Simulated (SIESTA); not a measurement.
The system is AlCu.

```
CELL_PARAMETERS angstrom
4.05572 0.00000 0.00000
2.01030 5.98666 0.00000
2.02130 2.08932 5.61687
ATOMIC_POSITIONS crystal
Cu 0.10905 0.22745 0.55437
Cu 0.89095 0.77255 0.44563
Cu 0.26030 0.75849 0.72417
Cu 0.73970 0.24151 0.27583
Cu 0.00000 0.00000 0.00000
Al 0.37683 0.00623 0.23941
Al 0.62317 0.99377 0.76059
Al 0.15485 0.53952 0.15042
Al 0.84515 0.46048 0.84958
Al 0.50000 0.50000 0.50000
```

The cell comes from a database or a generator and needn't be the stable form of this composition.

- Program: SIESTA 5.4.2
- Task: single point
- Functional: PBE
- Potentials or basis: PseudoDojo 0.4 standard (PBE files)
- Basis: DZP (energy shift 0.003 Ry; two zetas on semicore shells)
- Grid cutoff: 800 Ry
- Energy shift: 0.003 Ry
- k mesh: 7 × 5 × 5
- Occupations: fermi-dirac, width 0.05 eV
- Spin: no spin polarisation

On this cell: pressure 4.2 GPa; largest force 0.089 eV/Å; band gap on the k mesh none (metal or under the smearing width).

The same run follows on a disturbed copy (atoms moved at random, drawn with an rms of 0.05 Å):

```
Cu Al
1.0
     4.05572    0.00000    0.00000
     2.01030    5.98666    0.00000
     2.02130    2.08932    5.61687
Cu Al
5 5
Direct
  0.09715 0.22239 0.56470
  0.88608 0.77450 0.44687
  0.25687 0.76221 0.71859
  0.74202 0.23910 0.27522
  0.99276 0.99859 0.99633
  0.37722 0.01229 0.23728
  0.61125 0.00091 0.76138
  0.16080 0.53665 0.15280
  0.83968 0.46447 0.84593
  0.50562 0.51008 0.49959
```

What does the disturbed cell give?

The energy (extrapolated to zero smearing) moves by +9.1 meV/atom; pressure 4.6 GPa; largest force 0.977 eV/Å; band gap on the k mesh none (metal or under the smearing width).

Forces on the atoms (eV/Å):
```
Cu   0.245  0.260 -0.623
Cu   0.271  0.110 -0.240
Cu  -0.110  0.253  0.417
Cu   0.044  0.351  0.139
Cu   0.220  0.100  0.451
Al  -0.312 -0.089 -0.074
Al   0.009 -0.203  0.038
Al  -0.071  0.041 -0.167
Al   0.182 -0.032  0.377
Al  -0.477 -0.791 -0.318
```

Stress tensor (GPa, compression positive):
```
 5.22  0.06 -0.11
 0.06  4.32  0.13
-0.11  0.13  4.25
```

Caveats: short orbitals over semicore shells can move pressures by several GPa; the basis of atomic orbitals isn't converged, which shifts pressures, moduli and gaps.

Time and hardware: two timed runs behind this (PBE single point; inputs of 10 atoms) took 9.8 min of wall time each, on one thread of Arm Neoverse V1. Launch command: `siesta < AlCu.fdf > AlCu.out 2>&1`. The hosts were shared with other jobs.
